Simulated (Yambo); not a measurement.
# AlAs (F-43m) in Yambo: further runs

Runs on AlAs. Level: LDA. Tasks: optical spectrum.

Program: Yambo 5.3.0. These are calculated values, not measurements. Logs are shortened: lines on timing, memory, paths and dates and some standing lists are left out, and cuts for length are marked.

## (1) The structure

Symmetry: F-43m, No. 216, cubic system. The conventional cell has a = 5.661 Å, b = 5.661 Å, c = 5.661 Å, α = 90.00°, β = 90.00°, γ = 90.00°. Around As (site symmetry -43m) lie 4 Al at 2.45 Å. Al (site symmetry -43m) is surrounded by 4 As at 2.45 Å.

## (2) Optical spectrum, LDA

File optics4.in:

```
optics
chi
Chimod= "HARTREE"
% BndsRnXd
 1 | 28 |
%
NGsBlkXd= 3 Ry
% LongDrXd
 1 | 1 | 0 |
%
% QpntsRXd
 1 | 1 |
%
% EnRngeXd
 0 | 10 | eV
%
% DmRngeXd
 0.1 | 0.1 | eV
%
ETStpsXd= 200
```

File scf.in:

```
&CONTROL
  calculation = 'scf'
  prefix = 'pwscf'
  outdir = './tmp'
  pseudo_dir = './pseudo'
/
&SYSTEM
  ibrav = 0
  nat = 2
  ntyp = 2
  ecutwfc = 100
  nbnd = 20
  occupations = 'smearing'
  smearing = 'fd'
  degauss = 0.00367493
  force_symmorphic = .true.
/
&ELECTRONS
  conv_thr = 4d-10
  electron_maxstep = 120
  mixing_beta = 0.5
/
ATOMIC_SPECIES
As    74.9216 As.upf
Al    26.9815 Al.upf
CELL_PARAMETERS angstrom
   0.0000000000    2.8304000000    2.8304000000
   2.8304000000    0.0000000000    2.8304000000
   2.8304000000    2.8304000000    0.0000000000
ATOMIC_POSITIONS angstrom
As     4.2456000000    4.2456000000    4.2456000000
Al     0.0000000000    0.0000000000    0.0000000000
K_POINTS automatic
8 8 8 0 0 0
```

File nscf.in:

```
&CONTROL
  calculation = 'nscf'
  prefix = 'pwscf'
  outdir = './tmp'
  pseudo_dir = './pseudo'
/
&SYSTEM
  ibrav = 0
  nat = 2
  ntyp = 2
  ecutwfc = 100
  nbnd = 33
  occupations = 'fixed'
  force_symmorphic = .true.
/
&ELECTRONS
  conv_thr = 1d-08
  diago_full_acc = .true.
  diago_thr_init = 1d-06
/
ATOMIC_SPECIES
As    74.9216 As.upf
Al    26.9815 Al.upf
CELL_PARAMETERS angstrom
   0.0000000000    2.8304000000    2.8304000000
   2.8304000000    0.0000000000    2.8304000000
   2.8304000000    2.8304000000    0.0000000000
ATOMIC_POSITIONS angstrom
As     4.2456000000    4.2456000000    4.2456000000
Al     0.0000000000    0.0000000000    0.0000000000
K_POINTS automatic
8 8 8 0 0 0
```

Potentials or basis: PseudoDojo 0.4.1 SR LDA stringent.

The run is started by

```bash
> OMP_NUM_THREADS=1 pw.x -in scf.in > scf.out
> OMP_NUM_THREADS=1 pw.x -in nscf.in > nscf.out
> cd tmp/pwscf.save; p2y; mv SAVE ../..; cd ../..
> OMP_NUM_THREADS=1 yambo
> OMP_NUM_THREADS=1 yambo -F optics4.in -J optics4 -C optics4_out
```

Yambo's report:

```text
[... sections 02.01 to 02.04 as in the set-up run ...]

  [02.05] Energies & Occupations
  ==============================

  [X] === General ===
  [X] Electronic Temperature                        :  0.000000  0.000000 [eV K]
  [X] Bosonic    Temperature                        :  0.000000  0.000000 [eV K]
  [X] Finite Temperature mode                       : no
  [X] El. density                                   :  0.57332E+24 [cm-3]
  [X] Fermi Level                                   :  6.746360 [eV]

  [X] === Gaps and Widths ===
  [X] Conduction Band Min                           :  1.351531 [eV]
  [X] Valence Band Max                              :  0.000000 [eV]
  [X] Filled Bands                                  :  13
  [X] Empty Bands                                   :   14   33
  [X] Direct Gap                                    :  1.840352 [eV]
  [X] Direct Gap localized at k                     :  1
  [X] Indirect Gap                                  :  1.351531 [eV]
  [X] Indirect Gap between kpts                     :   1  21
  [X] Last valence band width                       :  2.834956 [eV]
  [X] 1st conduction band width                     :  2.910565 [eV]

 [03] Transferred momenta grid and indexing
 ==========================================

 IBZ Q-points                                      :  29
 BZ  Q-points                                      :   512

 K/Q-points units:
 rlu = crystal or reduced units; cc = cartesian coordinates; iku = interal k-units

 Q [ 1]         [rlu]:  0.000000  0.000000  0.000000
 Q [ 2]         [rlu]:  0.40528E-17  0.40528E-17  0.12500
 Q [ 3]         [rlu]:  0.81056E-17  0.81056E-17  0.25000
 Q [ 4]         [rlu]: -0.37161E-16 -0.37161E-16  0.37500
 Q [ 5]         [rlu]: -0.16211E-16 -0.16211E-16 -0.50000
 Q [ 6]         [rlu]: -0.48611E-17  0.12500      0.12500
 Q [ 7]         [rlu]: -0.18828E-16  0.12500      0.25000
 Q [ 8]         [rlu]: -0.33528E-16  0.12500      0.37500
 Q [ 9]         [rlu]: -0.30046E-16  0.12500      0.50000
 Q [10]         [rlu]: -0.63466E-16  0.12500     -0.37500
 Q [11]         [rlu]:  0.37161E-16  0.12500     -0.25000
 Q [12]         [rlu]: -0.35861E-16  0.12500     -0.12500
 Q [13]         [rlu]: -0.97223E-17  0.25000      0.25000
 Q [14]         [rlu]: -0.11889E-16  0.25000      0.37500
 Q [15]         [rlu]:  0.15221E-16  0.25000      0.50000
[... 12 lines left out ...]
 Q [28]         [rlu]:  0.125000 -0.500000 -0.375000
 Q [29]         [rlu]:  0.250000 -0.500000 -0.250000

 [WARNING] [Xd] User bands 1-28 break level degeneracy

 [04] Dipoles
 ============

  [04.01] Setup: observables and procedures
  =========================================

  [WF-Oscillators/G space/Transverse up loader] Normalization (few states)  min/max  :  0.88454E-17   1.0000

  [WR./optics4//ndb.dipoles]------------------------------------------------------
   Brillouin Zone Q/K grids (IBZ/BZ)                :    29   512    29   512
   RL vectors                                       :   6375 [WF]
   Fragmentation                                    : yes
   Electronic Temperature                           :  0.000000 [K]
   Bosonic    Temperature                           :  0.000000 [K]
   DIP band range                                   :   1  28
   DIP band range limits                            :  13  14
   DIP e/h energy range                             : -1.000000 -1.000000 [eV]
   RL vectors in the sum                            :   6375
   [r,Vnl] included                                 : yes
   Bands ordered                                    : yes
   Direct v evaluation                              : no
   Approach used                                    : G-space v
   Dipoles computed                                 : R V P [G-space]
   Wavefunctions                                    : Slater exchange(X)+Perdew & Wang(C)

  [WARNING] [r,Vnl^pseudo] included in position and velocity dipoles.

  [WARNING] In case H contains other non local terms, these are neglected

 [05] Optics
 ===========

 [X-CG] R(p) Tot o/o(of R):    3806   99840     100
```

It took 73 s on 1 thread of Arm Neoverse V2, shared host; peak memory 0.46 GiB.

What came out:

```yaml
Band_gap_on_the_k_mesh_mean-field_level: 1.35 eV, indirect (least direct gap 1.84 eV)
Electronic_dielectric_constant_along_the_field: 9.61
Electronic_dielectric_constant_along_the_field_independent_particles: 10.89
```

Dielectric function (along the field direction of the input):
```csv
energy (eV),real part,imaginary part
0.25,9.64,0.21
0.75,9.96,0.24
1.26,10.76,0.35
1.76,12.85,2.09
2.26,13.39,1.07
2.81,18.92,15.52
3.32,14.28,4.18
3.82,16.25,23.30
4.32,-10.25,13.84
4.82,1.41,8.82
5.38,1.53,11.35
5.88,-7.33,9.97
6.38,-4.10,6.09
6.88,-3.64,4.10
7.39,-3.94,2.26
7.94,-1.96,1.85
8.44,-1.51,3.16
8.94,-2.29,2.11
9.45,-2.47,1.86
10.00,-1.33,1.23
```

Caveat: spectra need much finer meshes, so this one isn't converged; these spectra lack excitons.

## (3) Optical spectrum, LDA

File optics5.in:

```
optics
chi
tddft
Chimod= "LRC"
% BndsRnXd
 1 | 28 |
%
NGsBlkXd= 3 Ry
% LongDrXd
 0 | 0 | 1 |
%
% QpntsRXd
 1 | 1 |
%
% EnRngeXd
 0 | 30 | eV
%
% DmRngeXd
 0.2 | 0.2 | eV
%
ETStpsXd= 200
LRC_alpha= -0.2
```

scf.in is that of step 2.

nscf.in is that of step 2.

Potentials or basis: PseudoDojo 0.4.1 SR LDA stringent.

The run is started by

```bash
> OMP_NUM_THREADS=1 pw.x -in scf.in > scf.out
> OMP_NUM_THREADS=1 pw.x -in nscf.in > nscf.out
> cd tmp/pwscf.save; p2y; mv SAVE ../..; cd ../..
> OMP_NUM_THREADS=1 yambo
> OMP_NUM_THREADS=1 yambo -F optics5.in -J optics5 -C optics5_out
```

Yambo's report:

```text
[... sections 02.01 to 02.04 as in the set-up run ...]

  [02.05] Energies & Occupations
  ==============================

  [X] === General ===
  [X] Electronic Temperature                        :  0.000000  0.000000 [eV K]
  [X] Bosonic    Temperature                        :  0.000000  0.000000 [eV K]
  [X] Finite Temperature mode                       : no
  [X] El. density                                   :  0.57332E+24 [cm-3]
  [X] Fermi Level                                   :  6.746360 [eV]

  [X] === Gaps and Widths ===
  [X] Conduction Band Min                           :  1.351531 [eV]
  [X] Valence Band Max                              :  0.000000 [eV]
  [X] Filled Bands                                  :  13
  [X] Empty Bands                                   :   14   33
  [X] Direct Gap                                    :  1.840352 [eV]
  [X] Direct Gap localized at k                     :  1
  [X] Indirect Gap                                  :  1.351531 [eV]
  [X] Indirect Gap between kpts                     :   1  21
  [X] Last valence band width                       :  2.834956 [eV]
  [X] 1st conduction band width                     :  2.910565 [eV]

 [03] Transferred momenta grid and indexing
 ==========================================

 IBZ Q-points                                      :  29
 BZ  Q-points                                      :   512

 K/Q-points units:
 rlu = crystal or reduced units; cc = cartesian coordinates; iku = interal k-units

 Q [ 1]         [rlu]:  0.000000  0.000000  0.000000
 Q [ 2]         [rlu]:  0.40528E-17  0.40528E-17  0.12500
 Q [ 3]         [rlu]:  0.81056E-17  0.81056E-17  0.25000
 Q [ 4]         [rlu]: -0.37161E-16 -0.37161E-16  0.37500
 Q [ 5]         [rlu]: -0.16211E-16 -0.16211E-16 -0.50000
 Q [ 6]         [rlu]: -0.48611E-17  0.12500      0.12500
 Q [ 7]         [rlu]: -0.18828E-16  0.12500      0.25000
 Q [ 8]         [rlu]: -0.33528E-16  0.12500      0.37500
 Q [ 9]         [rlu]: -0.30046E-16  0.12500      0.50000
 Q [10]         [rlu]: -0.63466E-16  0.12500     -0.37500
 Q [11]         [rlu]:  0.37161E-16  0.12500     -0.25000
 Q [12]         [rlu]: -0.35861E-16  0.12500     -0.12500
 Q [13]         [rlu]: -0.97223E-17  0.25000      0.25000
 Q [14]         [rlu]: -0.11889E-16  0.25000      0.37500
 Q [15]         [rlu]:  0.15221E-16  0.25000      0.50000
[... 12 lines left out ...]
 Q [28]         [rlu]:  0.125000 -0.500000 -0.375000
 Q [29]         [rlu]:  0.250000 -0.500000 -0.250000

 [WARNING] [Xd] User bands 1-28 break level degeneracy

 [04] Dipoles
 ============

  [04.01] Setup: observables and procedures
  =========================================

  [WF-Oscillators/G space/Transverse up loader] Normalization (few states)  min/max  :  0.88454E-17   1.0000

  [WR./optics5//ndb.dipoles]------------------------------------------------------
   Brillouin Zone Q/K grids (IBZ/BZ)                :    29   512    29   512
   RL vectors                                       :   6375 [WF]
   Fragmentation                                    : yes
   Electronic Temperature                           :  0.000000 [K]
   Bosonic    Temperature                           :  0.000000 [K]
   DIP band range                                   :   1  28
   DIP band range limits                            :  13  14
   DIP e/h energy range                             : -1.000000 -1.000000 [eV]
   RL vectors in the sum                            :   6375
   [r,Vnl] included                                 : yes
   Bands ordered                                    : yes
   Direct v evaluation                              : no
   Approach used                                    : G-space v
   Dipoles computed                                 : R V P [G-space]
   Wavefunctions                                    : Slater exchange(X)+Perdew & Wang(C)

  [WARNING] [r,Vnl^pseudo] included in position and velocity dipoles.

  [WARNING] In case H contains other non local terms, these are neglected

 [05] Optics
 ===========

 [X-CG] R(p) Tot o/o(of R):    3806   99840     100
```

o-optics5.eel_q1_inv_LRC_dyson:

```text
# Electron Energy Loss @ Q(1):   0.00000000      0.00000000      1.00000000    [q->0 direction]
#
# [ X ] Hartree size                              :   51
# [GEN] GF Energies                               : Slater exchange(X)+Perdew & Wang(C)
# [GEN] Green`s Function                          : T-ordered
#
# [GEN] Gauge                                     : Length
# [GEN] [r,Vnl] included                          : yes
#
#    E[1] [eV]          Im(eel)            Re(eel)            Im(eel_o)          Re(eel_o)
#
        0.000000           0.004544          -0.091121           0.004157          -0.091779
        0.150754           0.004559          -0.090973           0.004170          -0.091649
        0.301508           0.004606          -0.090525           0.004208          -0.091257
        0.452261           0.004686          -0.089774           0.004273          -0.090597
        0.603015           0.004806          -0.088707           0.004370          -0.089663
        0.753769           0.004973          -0.087308           0.004505          -0.088441
[... 192 lines left out ...]
        29.84925           0.031242          -1.426297           0.027307          -1.381074
        30.00000           0.030256          -1.416762           0.026719          -1.374797
#
```

o-optics5.eps_q1_inv_LRC_dyson:

```text
# Absorption @ Q(1):   0.00000000      0.00000000      1.00000000    [q->0 direction]
#
# [ X ] Hartree size                              :   51
# [GEN] GF Energies                               : Slater exchange(X)+Perdew & Wang(C)
# [GEN] Green`s Function                          : T-ordered
#
# [GEN] Gauge                                     : Length
# [GEN] [r,Vnl] included                          : yes
#
#    E[1] [eV]          Im(eps)            Re(eps)            Im(eps_o)          Re(eps_o)
#
        0.000000           0.545871           10.94721           0.492501           10.87339
        0.150754           0.549483           10.96479           0.495377           10.88865
        0.301508           0.560563           11.01810           0.504180           10.93486
        0.452261           0.579887           11.10884           0.519470           11.01334
        0.603015           0.608928           11.24009           0.542305           11.12642
        0.753769           0.650221           11.41665           0.574490           11.27775
[... 192 lines left out ...]
        29.84925           0.015350           0.700780           0.014311           0.723791
        30.00000           0.015067           0.705513           0.014131           0.727106
#
```

Wall time 73 s (1 thread of Arm Neoverse V2, shared host); peak memory 0.46 GiB.

What came out:

| Item | Value |
| --- | --- |
| Band gap on the k mesh, mean-field level | 1.35 eV, indirect (least direct gap 1.84 eV) |
| Electronic dielectric constant along the field | 10.95 |
| Electronic dielectric constant along the field, independent particles | 10.87 |
| Peak of the energy-loss function | 15.8 eV |

Dielectric function (along the field direction of the input):
| energy (eV) | real part | imaginary part |
| --- | --- | --- |
| 0.30 | 11.02 | 0.56 |
| 0.75 | 11.42 | 0.65 |
| 1.21 | 12.31 | 0.91 |
| 1.81 | 13.86 | 3.26 |
| 2.26 | 15.97 | 3.09 |
| 2.71 | 19.96 | 13.55 |
| 3.32 | 14.90 | 10.21 |
| 3.77 | 9.55 | 26.02 |
| 4.22 | -8.01 | 16.61 |
| 4.82 | -0.76 | 9.22 |
| 5.28 | -0.87 | 9.69 |
| 5.73 | -4.49 | 10.10 |
| 6.33 | -4.43 | 5.53 |
| 6.78 | -3.91 | 4.08 |
| 7.24 | -3.77 | 3.03 |
| 7.84 | -2.02 | 2.03 |
| 8.29 | -1.41 | 2.74 |
| 8.74 | -2.13 | 2.38 |
| 9.35 | -1.88 | 1.81 |
| 9.80 | -1.49 | 1.24 |
| 10.25 | -1.10 | 1.41 |
| 10.85 | -1.38 | 0.91 |
| 11.31 | -0.93 | 0.80 |
| 11.76 | -0.90 | 0.75 |
| 12.36 | -0.64 | 0.48 |
| 12.81 | -0.47 | 0.44 |
| 13.27 | -0.33 | 0.44 |
| 13.87 | -0.24 | 0.41 |
| 14.32 | -0.13 | 0.38 |
| 14.77 | -0.01 | 0.36 |
| 15.38 | 0.03 | 0.36 |
| 15.83 | 0.06 | 0.30 |
| 16.28 | 0.11 | 0.30 |
| 16.88 | 0.20 | 0.24 |
| 17.34 | 0.22 | 0.23 |
| 17.79 | 0.30 | 0.20 |
| 18.39 | 0.32 | 0.27 |
| 18.84 | 0.35 | 0.25 |
| 19.30 | 0.33 | 0.21 |
| 19.90 | 0.41 | 0.17 |

Energy-loss function:
| energy (eV) | loss |
| --- | --- |
| 0.0 | 0.005 |
| 1.4 | 0.007 |
| 2.6 | 0.016 |
| 3.9 | 0.039 |
| 5.3 | 0.102 |
| 6.5 | 0.114 |
| 7.8 | 0.248 |
| 9.2 | 0.267 |
| 10.4 | 0.392 |
| 11.8 | 0.543 |
| 13.1 | 1.371 |
| 14.3 | 2.335 |
| 15.7 | 3.038 |
| 16.9 | 2.473 |
| 18.2 | 1.419 |
| 19.6 | 1.122 |
| 20.8 | 0.659 |
| 22.2 | 0.447 |
| 23.5 | 0.478 |
| 24.7 | 0.597 |
| 26.1 | 0.398 |
| 27.4 | 0.092 |
| 28.6 | 0.046 |
| 30.0 | 0.030 |

Caveat: the long-range kernel's strength is typed, not fitted to the crystal's screening; spectra need much finer meshes, so this one isn't converged; independent-particle spectra lack excitons. A k mesh can miss the band edges.

(Part 1 of 2 ends here.)
